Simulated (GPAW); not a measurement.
# TiRh (P4/mmm) in GPAW: equation of state with r2SCAN

Aim: the equation of state of TiRh with r2SCAN.

Everything below comes from runs of GPAW 26.7.0. Logs are shortened: lines on timing, memory, paths and dates and some standing lists are left out, and cuts for length are marked. The log counts tension as positive stress, the text compression.

## 1. Starting point

It takes space group P4/mmm (No. 123, tetragonal). Conventional cell: a = 2.988 Å, b = 2.988 Å, c = 3.350 Å, α = 90.00°, β = 90.00°, γ = 90.00°. Rh (site symmetry 4/mmm) has 8 Ti at 2.70 Å and 4 Rh at 2.99 Å as nearest neighbours. Around Ti (site symmetry 4/mmm) lie 8 Rh at 2.70 Å and 4 Ti at 2.99 Å.

## 2. Equation of state, r2SCAN

The input, run.py:

```python
from ase import Atoms
from ase.eos import EquationOfState
from ase.io import Trajectory
from ase.units import GPa
from gpaw import GPAW, PW

atoms = Atoms(['Rh', 'Ti'],
              cell=[[2.988, 0.0, 0.0],
                    [0.0, 2.988, 0.0],
                    [0.0, 0.0, 3.35]],
              scaled_positions=[[0.0, 0.0, 0.0],
                                [0.5, 0.5, 0.5]],
              pbc=True)

traj = Trajectory('eos.traj', 'w')
volumes, energies = [], []
for x in [0.94, 0.96, 0.98, 1.0, 1.02, 1.04, 1.06]:
    a = atoms.copy()
    a.set_cell(atoms.cell * x**(1 / 3), scale_atoms=True)
    calc = GPAW(mode=PW(600),
                xc='MGGA_X_R2SCAN+MGGA_C_R2SCAN',
                kpts={'size': (7, 7, 7), 'gamma': True},
                occupations={'name': 'fermi-dirac', 'width': 0.05},
                nbands=26,
                convergence={'density': 1e-05, 'energy': 1e-05},
                maxiter=150,
                txt=f'eos-{x:.2f}.txt')
    a.calc = calc
    energies.append(a.get_potential_energy(force_consistent=True))
    volumes.append(a.get_volume())
    p = -a.get_stress()[:3].mean() / GPa
    calc.write(f'eos-{x:.2f}.gpw')
    traj.write(a)
    print(f'{x:.2f} {volumes[-1]:10.4f} A^3 {energies[-1]:14.6f} eV {p:9.3f} GPa', flush=True)

v0, e0, B = EquationOfState(volumes, energies, eos='birchmurnaghan').fit()
print(f'V0 = {v0:.4f} A^3, E0 = {e0:.6f} eV, B0 = {B / GPa:.2f} GPa')
```

Potentials or basis: GPAW PAW data sets (gpaw-data 1.2.1), pw.

On the command line:

```sh
$ OMP_NUM_THREADS=1 python run.py
```

Log:

```text
__  _  _
 | _ |_)|_||  |
 |__||  | ||/\| - 26.7.0

Input parameters:
  mode=PW(ecut=600.0),
  convergence={'density': 1e-05, 'energy': 1e-05},
  kpts=MonkhorstPack(size=(7, 7, 7), gamma=True),
  maxiter=150,
  nbands=26,
  occupations=Occupations(name='fermi-dirac', width=0.05),
  xc=XC(name='MGGA_X_R2SCAN+MGGA_C_R2SCAN')

Diagonalizing LCAO Hamiltonian
Converting LCAO to pw mode
   .------.
  /|      |
 * |      |
 | |  Ti  |
 | .------.
 |/      /
 Rh-----*

Atoms  # Å, Bohr magnetons
|   | symbol |        x |        y |        z |    initial magnetic moments |
|---|--------|----------|----------|----------|-----------------------------|
| 0 |     Rh | 0.000000 | 0.000000 | 0.000000 | ( 0.0000,  0.0000,  0.0000) |
| 1 |     Ti | 1.463502 | 1.463502 | 1.640807 | ( 0.0000,  0.0000,  0.0000) |

Unit cell  # Å
| periodic |        x |        y |        z |  lengths |    angles |
|----------|----------|----------|----------|----------|-----------|
|      yes | 2.927003 | 0.000000 | 0.000000 | 2.927003 | 90.000000 |
|      yes | 0.000000 | 2.927003 | 0.000000 | 2.927003 | 90.000000 |
|      yes | 0.000000 | 0.000000 | 3.281613 | 3.281613 | 90.000000 |

Number of symmetries: 16
Symmetry operations  # r_c * U_cc + t_c -> r_c
|    | kind |            matrix            |
|----|------|------------------------------|
|  0 |  E   |  1, 0, 0,  0, 1, 0,  0, 0, 1 |
|  1 |  σ   |  1, 0, 0,  0, 1, 0,  0, 0,-1 |
|  2 |  σ   |  1, 0, 0,  0,-1, 0,  0, 0, 1 |
|  3 |  C2  |  1, 0, 0,  0,-1, 0,  0, 0,-1 |
|  4 |  σ   |  0, 1, 0,  1, 0, 0,  0, 0, 1 |
|  5 |  C2  |  0, 1, 0,  1, 0, 0,  0, 0,-1 |
|  6 |  C4  |  0, 1, 0, -1, 0, 0,  0, 0, 1 |
|  7 |  S4  |  0, 1, 0, -1, 0, 0,  0, 0,-1 |
|  8 |  C4  |  0,-1, 0,  1, 0, 0,  0, 0, 1 |
|  9 |  S4  |  0,-1, 0,  1, 0, 0,  0, 0,-1 |
| 10 |  σ   |  0,-1, 0, -1, 0, 0,  0, 0, 1 |
| 11 |  C2  |  0,-1, 0, -1, 0, 0,  0, 0,-1 |
| 12 |  σ   | -1, 0, 0,  0, 1, 0,  0, 0, 1 |
| 13 |  C2  | -1, 0, 0,  0, 1, 0,  0, 0,-1 |
| 14 |  C2  | -1, 0, 0,  0,-1, 0,  0, 0, 1 |
| 15 |  i   | -1, 0, 0,  0,-1, 0,  0, 0,-1 |

BZ-sampling:
  Number of BZ points: 343
  Number of IBZ points: 40

  Monkhorst-Pack size: [7, 7, 7]
  Monkhorst-Pack shift: [0, 0, 0]

K-points  # in reciprocal-cell coordinates
|     |                                coordinates |     weight |
|-----|--------------------------------------------|------------|
|   0 | (  0.00000000,   0.00000000,   0.00000000) | 0.00291545 |
|   1 | (  0.00000000,   0.00000000,   0.14285714) | 0.00583090 |
|   2 | (  0.00000000,   0.00000000,   0.28571429) | 0.00583090 |
|   3 | (  0.00000000,   0.00000000,   0.42857143) | 0.00583090 |
|   4 | (  0.14285714,   0.00000000,   0.00000000) | 0.01166181 |
|   5 | (  0.14285714,   0.00000000,   0.14285714) | 0.02332362 |
|   6 | (  0.14285714,   0.00000000,   0.28571429) | 0.02332362 |
|   7 | (  0.14285714,   0.00000000,   0.42857143) | 0.02332362 |
|   8 | (  0.14285714,   0.14285714,   0.00000000) | 0.01166181 |
|   9 | (  0.14285714,   0.14285714,   0.14285714) | 0.02332362 |
| ... |                                            |            |
|  39 | (  0.42857143,   0.42857143,   0.42857143) | 0.02332362 |

Plane wave coefficients: 958
Cutoff: 600.0 eV

Spin-components: 1 (collinear spins)
Bands:           26
Projectors:      12
Spin-degeneracy: 2
Datatype:        complex128

Parallelization:
  kpt:    1
  domain: 1
  band:   1

Density:
  Valence electrons: 27.0
  Components: 1
  Grid points: [18 18 20]
  Charge: 0.0  # |e|

Potential:
  Grid points: [18 18 20]

species:
  Rh:
    name:    Rhodium
    Z:       45.0
    valence: 15
    core:    30
    charge:  0.0  # [|e|]
    compensation charges:
      type: gauss
      rc: 0.38  # [Å]
      lmax: 2
    cutoffs:
      filter: 2.48  # [Å]
      core: 2.35  # [Å]
    projectors
    | kind |    occ | energy [eV] | rcut [Å] |
    |------|--------|-------------|----------|
    |   5s |  1.000 |      -4.297 |    1.270 |
    |   4p |  6.000 |     -50.429 |    1.381 |
    |   5p |  0.000 |      -0.852 |    1.381 |
    |   4d |  8.000 |      -5.942 |    1.244 |
    |    s |        |      22.915 |    1.270 |
    |    d |        |      21.270 |    1.244 |

    Using partial waves for Rh as LCAO basis

  Ti:
    name:    Titanium
    Z:       22.0
    valence: 12
    core:    10
    charge:  0.0  # [|e|]
    compensation charges:
      type: gauss
      rc: 0.38  # [Å]
      lmax: 2
    cutoffs:
      filter: 2.23  # [Å]
      core: 1.02  # [Å]
    projectors
    | kind |    occ | energy [eV] | rcut [Å] |
    |------|--------|-------------|----------|
    |   3s |  2.000 |     -62.623 |    1.270 |
    |   4s |  2.000 |      -4.466 |    1.270 |
    |   3p |  6.000 |     -38.862 |    1.058 |
    |   4p |  0.000 |      -1.466 |    1.058 |
    |   3d |  2.000 |      -4.258 |    1.058 |
    |    d |        |      22.953 |    1.058 |

    Using partial waves for Ti as LCAO basis

Reference energy: -153358.661282  # eV

eigensolver:
  PPCG
  Converge bands: occupied
  niter=2

density mixing:
  MSR1-Mixer
  Pratt-step length: 0.05
  Maximum mixing coefficient: 0.75
  Old densities: 10
  SVD Regularization: 0.005
  Good broyden scale: 1.0
  Trust region scale: 1.0
  Backstep threshold: 4.0
  History deletion threshold: 6.0
  Fourier metric: weight=20.0, sigma=0.015

occupation numbers:
  Fermi-Dirac:
    width: 0.0500  # eV

poisson solver:
  ecut: 4800.0  # eV

xc functional:
  name: MGGA_X_R2SCAN+MGGA_C_R2SCAN with 2 nearest neighbor stencil

convergence criteria:
- Maximum integral of absolute [dens]ity change: 1e-05 electrons / valence electron
- Maximum [total energy] change in last 3 cyles: 1e-05 eV / valence electron
- Maximum integral of absolute [eigenst]ate change: 4e-08 eV^2 / valence electron
maximum number of iterations: 150

SCF iterations
|iter     | |      energy | eigst |  dens |
|---------|-|-------------|-------|-------|
|iter:   1| |  -40.733267 | +0.25 |       |
|iter:   2| |  -33.289604 | -1.62 | -1.07 |
|iter:   3| |  -33.018795 | -2.24 | -1.19 |
|iter:   4| |  -32.751064 | -2.09 | -1.33 |
|iter:   5| |  -32.738154 | -2.71 | -1.76 |
|iter:   6| |  -32.742910 | -3.26 | -2.12 |
|iter:   7| |  -32.746327 | -3.41 | -2.44 |
|iter:   8| |  -32.746262 | -4.42 | -2.79 |
|iter:   9| |  -32.746237c| -5.60 | -3.20 |
|iter:  10| |  -32.746232c| -6.56 | -3.54 |
|iter:  11| |  -32.746230c| -6.97 | -3.96 |
|iter:  12| |  -32.746230c| -7.99c| -4.71 |
|iter:  13| |  -32.746230c| -8.36c| -5.34c|

Converged in 13 steps
Energy contributions relative to reference atoms: (reference = -153358.661282)

Energy contributions:
  Kinetic:           9.048802
  Coulomb:         -10.509852
  Zero:             -0.199604
  External:          0.000000
  Xc:              -31.078358
  Entropy:          -0.014439
  Spinorbit:         0.000000
  ----------------------------
  Free energy:     -32.753449
  Extrapolated:    -32.746230

dipole moment: (-8.836929, -8.836929, -9.907534)  # |e|*Ang

Fermi level: 11.755
Eigenvalues  # (at kpt = [0.000, 0.000, 0.000])
| band index |      eig [eV] | occ [0-2] |
|------------|---------------|-----------|
|          0 |       -48.114 |     2.000 |
|        ... |               |           |
|          5 |       -23.135 |     2.000 |
|          6 |       -23.135 |     2.000 |
|          7 |         3.602 |     2.000 |
|          8 |         5.798 |     2.000 |
|          9 |         5.969 |     2.000 |
|         10 |         8.957 |     2.000 |
[... 8 lines left out ...]
|         19 |        22.676 |     0.000 |
|         20 |        22.676 |     0.000 |
|        ... |               |           |
|         25 |        31.726 |     0.000 |

No gap
No difference between direct/indirect transitions

Stress tensor  # eV/Ang^3
|         x |         y |         z |
|-----------|-----------|-----------|
| -0.071223 |  0.000000 |  0.000000 |
|  0.000000 | -0.071223 |  0.000000 |
|  0.000000 |  0.000000 | -0.088533 |

# Writing to eos-0.94.gpw (mode='')
```

Wall time 7.2 min (1 thread of Arm Neoverse V2, shared host); peak memory 1.2 GiB.

What came out:

| Quantity | Value |
| --- | --- |
| Equilibrium volume | 14.86 Å³/atom (rough: see the caveat) |
| Bulk modulus at fixed shape and positions | 205 GPa (rough) |

Energy against volume, from the lowest point:
```csv
volume (Å³/atom),energy (meV/atom)
14.057,30.26
14.356,11.23
14.656,1.44
14.955,0.00
15.254,6.00
15.553,18.66
15.852,37.26
```

Caveat: the cell was scaled at fixed shape and fractional positions, which overstates the stiffness of a crystal with free parameters, most of all of layers and chains; the PAW data sets were made with another functional, which shifts forces and pressure a little.
